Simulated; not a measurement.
# Two states of YCuO₂

```
Y O Cu
1.0
     3.57934    0.00000    0.00000
    -1.78967    3.09979    0.00000
     0.00000    0.00000   11.53395
Y O Cu
2 4 2
Direct
  0.00000 0.00000 0.00000
  0.00000 0.00000 0.50000
  0.33330 0.66670 0.09050
  0.66660 0.33330 0.59050
  0.33330 0.66670 0.40950
  0.66670 0.33340 0.90950
  0.33330 0.66670 0.25000
  0.66660 0.33330 0.75000
```

Method: r2SCAN; PAW, plane waves to 500 eV, 8×8×2 Γ-centred mesh, fermi-dirac occupations (width 0.0133 eV), atoms fixed. The cell carries a charge of +1 e on a uniform background.

State A: Cu7 up, Cu8 up (collinear spin). State B: Cu7 up, Cu8 down (collinear spin).

Problem. Compare the two self-consistent states.

Solution. They are level within 1 meV an atom.

```tsv
state	free energy (meV/atom)	largest moment in a small sphere (μB)	net moment (μB/cell)	gap on mesh (eV)	pressure (GPa)	largest force (eV/Å)
A	0.0	0.38	1.00	metal	n/a	0.81
B	0.6	0.37	0.00	metal	n/a	0.81
```

Origin: a database entry at a rescaled volume. Caveats: charged cell with a uniform background.

Of two timed runs behind this (inputs of 8 atoms), the shorter took 5.9 min of wall time and the longer 6.6 min, on one thread (processor not recorded). The program was a development build.
